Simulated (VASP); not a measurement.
VASP 6.6.1, r²SCAN single-point calculation, LiHS (strained measured structure)

INCAR

```
NSW = 0
SIGMA = 0.01
LREAL = .FALSE.
LWAVE = .FALSE.
LCHARG = .TRUE.
PREC = Accurate
ENCUT = 520
ISIF = 2
ISMEAR = 0
METAGGA = R2SCAN
NBANDS = 19
LASPH = .TRUE.
IBRION = -1
ALGO = Normal
LELF = .TRUE.
NELM = 120
EDIFF = 1E-7
```

KPOINTS

```
KPOINTS created by Atomic Simulation Environment
0
Gamma
4 6 6
0 0 0
```

KPOINTS_OPT

```
special points
9
Reciprocal
0.0000000000 0.0000000000 0.0000000000 1
0.0000000000 0.5000000000 -0.5000000000 1
0.0000000000 0.5060271667 -0.4939728333 1
0.0000000000 0.4939728333 0.4939728333 1
0.5000000000 0.0000000000 0.0000000000 1
0.5000000000 0.4939728333 0.4939728333 1
0.5000000000 0.5060271667 -0.4939728333 1
0.5000000000 0.5000000000 -0.5000000000 1
0.0000000000 0.5000000000 0.0000000000 1
```

POSCAR

```
Li H  S
 1.0000000000000000
     6.4221489225999999    0.0000000000000000    0.0000000000000000
     0.0000000000000000    2.9382951903999999    2.9026599106000002
     0.0000000000000000   -2.9382951903999999    2.9026599106000002
 Li  H   S
   2   2   2
Cartesian
  3.2110744613000000  0.0000000000000001  2.8784958835711301
 -0.0000000000000000  0.0000000000000001  2.8784958835711301
  1.6055372306500000 -2.4725272870695680  3.2967681374041709
  4.8166116919499995  2.4725272870695680  3.2967681374041709
  4.8166116919499995  1.5303810998900833  4.2568956977210997
  1.6055372306500000 -1.5303810998900831  4.2568956977210997
```

VASP ran with the recommended PBE PAW datasets (20 valence electrons in the cell).

Command

```
mpirun -np 1 vasp_std
```

OSZICAR

```
N       E                     dE             d eps       ncg     rms          rms(c)
DAV:   1     0.898997956613E+02    0.89900E+02   -0.84547E+03  1482   0.980E+02
DAV:   2    -0.217488199874E+02   -0.11165E+03   -0.10720E+03  1811   0.210E+02
DAV:   3    -0.362730220462E+02   -0.14524E+02   -0.14438E+02  2639   0.604E+01
DAV:   4    -0.369127910555E+02   -0.63977E+00   -0.63653E+00  2136   0.141E+01
DAV:   5    -0.369819918579E+02   -0.69201E-01   -0.69187E-01  2267   0.340E+00    0.105E+01
DAV:   6    -0.329171523339E+02    0.40648E+01   -0.11629E+00  1864   0.600E+00    0.791E+00
DAV:   7    -0.328662711556E+02    0.50881E-01   -0.77999E-01  1729   0.411E+00    0.178E+00
DAV:   8    -0.328578252603E+02    0.84459E-02   -0.80521E-02  1723   0.144E+00    0.124E+00
DAV:   9    -0.328612687842E+02   -0.34435E-02   -0.59643E-03  1709   0.557E-01    0.411E-01
DAV:  10    -0.328615691301E+02   -0.30035E-03   -0.37032E-04  2432   0.124E-01    0.141E-01
DAV:  11    -0.328621545246E+02   -0.58539E-03   -0.58530E-04  1599   0.175E-01    0.515E-02
DAV:  12    -0.328621452361E+02    0.92885E-05   -0.58290E-05  2389   0.444E-02    0.609E-02
DAV:  13    -0.328621312619E+02    0.13974E-04   -0.33828E-06  1911   0.116E-02    0.410E-02
DAV:  14    -0.328621343943E+02   -0.31324E-05   -0.19837E-06  1665   0.105E-02    0.935E-03
DAV:  15    -0.328621325745E+02    0.18197E-05   -0.13109E-07  1829   0.239E-03    0.177E-03
DAV:  16    -0.328621329319E+02   -0.35734E-06   -0.23613E-08  1025   0.129E-03    0.314E-04
DAV:  17    -0.328621334289E+02   -0.49702E-06   -0.72796E-09   900   0.711E-04    0.155E-04
DAV:  18    -0.328621334868E+02   -0.57953E-07   -0.12332E-09   885   0.314E-04
   1 F= -.32862133E+02 E0= -.32862133E+02  d E =-.957784E-18
       N       E                     dE             ncg
DAV:   1    -0.416803780821E+02   -0.60437E+04      342
DAV:   2    -0.103006473466E+04   -0.98838E+03      406
DAV:   3    -0.115821808335E+04   -0.12815E+03      633
DAV:   4    -0.116372242949E+04   -0.55043E+01      484
DAV:   5    -0.116424775609E+04   -0.52533E+00      569
DAV:   6    -0.116425352679E+04   -0.57707E-02      492
DAV:   7    -0.116425376668E+04   -0.23989E-03      585
DAV:   8    -0.116425376963E+04   -0.29457E-05      489
DAV:   9    -0.116425376972E+04   -0.86781E-07      489
```

From OUTCAR

```
k-points           NKPTS =     39   k-points in BZ     NKDIM =     39   number of bands    NBANDS=     19

   NELECT =      20.0000    total number of electrons

   dimension x,y,z NGX =    48 NGY =   32 NGZ =   32
   dimension x,y,z NGXF=    96 NGYF=   64 NGZF=   64

  energy-cutoff  :      520.00
  volume of cell :      109.55
      direct lattice vectors                 reciprocal lattice vectors
     6.422148923  0.000000000  0.000000000     0.155711120  0.000000000  0.000000000
     0.000000000  2.938295190  2.902659911     0.000000000  0.170166701  0.172255798
     0.000000000 -2.938295190  2.902659911     0.000000000 -0.170166701  0.172255798

 k-points in reciprocal lattice and weights: KPOINTS created by Atomic Simulation Env
   0.00000000  0.00000000  0.00000000       0.007
   0.25000000  0.00000000  0.00000000       0.014
   0.50000000  0.00000000  0.00000000       0.007
   0.00000000  0.16666667  0.00000000       0.028
   0.25000000  0.16666667  0.00000000       0.056
   0.50000000  0.16666667  0.00000000       0.028
   0.00000000  0.33333333  0.00000000       0.028
   0.25000000  0.33333333  0.00000000       0.056
   ...

 E-fermi :  -0.7977

 k-point     1 :       0.0000    0.0000    0.0000
  band No.  band energies     occupation
      1     -46.7809      2.00000
      2     -46.7775      2.00000
      3     -13.2406      2.00000
      4     -12.9471      2.00000
      5      -4.1916      2.00000
      6      -4.1900      2.00000
      7      -2.5766      2.00000
      8      -1.4001      2.00000
      9      -1.3963      2.00000
     10      -0.8537      2.00000
     11       3.1390      0.00000
     12       3.6272      0.00000
     13       4.7354      0.00000
     14       4.9756      0.00000
     15       7.6332      0.00000
     16       7.6453      0.00000
     17       9.3606      0.00000
     18       9.7467      0.00000
     19      11.1142      0.00000

 k-point     2 :       0.2500    0.0000    0.0000
  band No.  band energies     occupation
      1     -46.7804      2.00000
      2     -46.7780      2.00000
      3     -13.1996      2.00000
      4     -12.9922      2.00000
      5      -4.1872      2.00000
      6      -4.1861      2.00000
      7      -2.3860      2.00000
      8      -1.4138      2.00000
      9      -1.4054      2.00000
     10      -1.2012      2.00000
     11       3.4470      0.00000
     12       3.7278      0.00000
     13       4.8797      0.00000
     14       4.9934      0.00000
     15       7.9060      0.00000
     16       7.9317      0.00000
     17       8.3994      0.00000
     18       8.9108      0.00000
     19      10.3799      0.00000

 k-point     3 :       0.5000    0.0000    0.0000
  band No.  band energies     occupation
      1     -46.7792      2.00000
      2     -46.7792      2.00000
      3     -13.0980      2.00000
      4     -13.0980      2.00000
      5      -4.1824      2.00000
      6      -4.1824      2.00000
      7      -1.8689      2.00000
      8      -1.8689      2.00000
      9      -1.4134      2.00000
     10      -1.4134      2.00000
     11       3.7627      0.00000
     12       3.7627      0.00000
     13       5.1049      0.00000
     14       5.1049      0.00000
     15       7.8375      0.00000
     16       7.8375      0.00000
     17       8.4253      0.00000
     18       8.4253      0.00000
     19       9.6907      0.00000

 k-point     4 :       0.0000    0.1667    0.0000
  band No.  band energies     occupation
      1     -46.7808      2.00000
      2     -46.7774      2.00000
      3     -13.1843      2.00000
      4     -12.9195      2.00000
      5      -4.5881      2.00000
      6      -4.1618      2.00000
      7      -2.4694      2.00000
      8      -1.8220      2.00000
      9      -1.3623      2.00000
     10      -0.9609      2.00000
     11       3.5229      0.00000
     12       4.1089      0.00000
     13       5.1458      0.00000
     14       5.5194      0.00000
     15       7.4043      0.00000
     16       7.8401      0.00000
     17       9.2182      0.00000
     18       9.2339      0.00000
     19       9.9123      0.00000

 k-point     5 :       0.2500    0.1667    0.0000
  band No.  band energies     occupation
      1     -46.7804      2.00000
      2     -46.7780      2.00000
      3     -13.1476      2.00000
      4     -12.9591      2.00000
      5      -4.5965      2.00000
      6      -4.1588      2.00000
      7      -2.3227      2.00000
      8      -1.8385      2.00000
      9      -1.3691      2.00000
     10      -1.1727      2.00000
     11       3.7114      0.00000
     12       4.3092      0.00000
     13       5.1835      0.00000
     14       5.5965      0.00000
     15       7.4425      0.00000
     16       7.9220      0.00000
     17       8.1614      0.00000
     18       8.8908      0.00000
     19       9.8395      0.00000

 k-point     6 :       0.5000    0.1667    0.0000
  band No.  band energies     occupation
      1     -46.7792      2.00000
      2     -46.7791      2.00000
      3     -13.0695      2.00000
      4     -13.0401      2.00000
      5      -4.6041      2.00000
      6      -4.1557      2.00000
      7      -2.1321      2.00000
      8      -1.8103      2.00000
      9      -1.4697      2.00000
     10      -1.3733      2.00000
     11       3.8587      0.00000
     12       4.5536      0.00000
     13       5.2917      0.00000
     14       5.8191      0.00000
     15       7.1517      0.00000
     16       7.3160      0.00000
     17       8.1045      0.00000
     18       8.8965      0.00000
     19       9.5584      0.00000

 k-point     7 :       0.0000    0.3333    0.0000
  band No.  band energies     occupation
      1     -46.7807      2.00000
      2     -46.7774      2.00000
      3     -13.0639      2.00000
      4     -12.8647      2.00000
      5      -5.2660      2.00000
      6      -4.0996      2.00000
      7      -2.5058      2.00000
      8      -2.1773      2.00000
      9      -1.2920      2.00000
     10      -1.2572      2.00000
     11       4.0116      0.00000
     12       4.8795      0.00000
     13       6.2129      0.00000
     14       6.6227      0.00000
     15       7.1702      0.00000
     16       8.2740      0.00000
     17       8.4226      0.00000
     18       8.6386      0.00000
     19       8.7927      0.00000

 k-point     8 :       0.2500    0.3333    0.0000
  band No.  band energies     occupation
      1     -46.7803      2.00000
      2     -46.7779      2.00000
      3     -13.0423      2.00000
      4     -12.8866      2.00000
      5      -5.2883      2.00000
      6      -4.0985      2.00000
      7      -2.6377      2.00000
      8      -1.9633      2.00000
      9      -1.2938      2.00000
     10      -1.2805      2.00000
     11       4.0092      0.00000
     12       5.1034      0.00000
     13       6.1891      0.00000
     14       6.5194      0.00000
     15       7.1576      0.00000
     16       7.7139      0.00000
     17       7.8084      0.00000
     18       9.0174      0.00000
     19       9.2350      0.00000

 k-point     9 :       0.5000    0.3333    0.0000
  band No.  band energies     occupation
      1     -46.7791      2.00000
      2     -46.7791      2.00000
      3     -13.0113      2.00000
      4     -12.9177      2.00000
      5      -5.3098      2.00000
      6      -4.0972      2.00000
      7      -2.7270      2.00000
      8      -1.7346      2.00000
      9      -1.3680      2.00000
     10      -1.2912      2.00000
     11       4.0167      0.00000
     12       5.5192      0.00000
     13       5.9750      0.00000
     14       6.3769      0.00000
     15       7.0232      0.00000
     16       7.5099      0.00000
     17       7.6054      0.00000
     18       8.9230      0.00000
     19       9.1050      0.00000

 k-point    10 :       0.0000    0.5000   -0.0000
  band No.  band energies     occupation
      1     -46.7807      2.00000
      2     -46.7774      2.00000
      3     -12.9984      2.00000
      4     -12.8385      2.00000
      5      -5.5670      2.00000
      6      -4.0643      2.00000
      7      -2.8005      2.00000
      8      -1.8859      2.00000
      9      -1.5527      2.00000
     10      -1.2557      2.00000
     11       4.2265      0.00000
     12       5.3702      0.00000
     13       6.3117      0.00000
     14       6.9765      0.00000
     15       7.1715      0.00000
     16       7.9136      0.00000
     17       8.3852      0.00000
     18       8.7115      0.00000
     19       9.1306      0.00000

 ...

  Total       -1.8461756     -1.9470860     -1.8942580      0.0000000      0.0000000      0.0000000
  in kB      -27.0011110    -28.4769701    -27.7043368      0.0000000      0.0000000      0.0000000
  external PRESSURE =     -27.7274726 kB  Pullay stress =       0.0000000 kB

 POSITION                                       TOTAL-FORCE (eV/Angst)
 -----------------------------------------------------------------------------------
      3.21107      0.00000      2.87850         0.000000      0.000000      0.015536
      0.00000      0.00000      2.87850         0.000000      0.000000      0.015536
      1.60554     -2.47253      3.29677         0.000000      0.026882      0.020243
      4.81661      2.47253      3.29677        -0.000000     -0.026882      0.020243
      4.81661      1.53038      4.25690         0.000000      0.024068     -0.035779
      1.60554     -1.53038      4.25690         0.000000     -0.024068     -0.035779
 -----------------------------------------------------------------------------------
    total drift:                                0.000000     -0.000009      0.044017

  FREE ENERGIE OF THE ION-ELECTRON SYSTEM (eV)
  ---------------------------------------------------
  free  energy   TOTEN  =       -32.8621334868 eV

  energy  without entropy=      -32.8621334868  energy(sigma->0) =      -32.86213349
```

```
gap between bands v and c : 3.99 eV
least direct gap          : 3.99 eV
pressure                  : -2.8 GPa
largest force             : 0.04 eV/Å
```

Band v is the last that the valence electrons fill when counted band by band, and c is the next.

The run took about 2.9 min on one core of a shared host (Intel Xeon Platinum 8488C) and held 0.28 GiB at most.
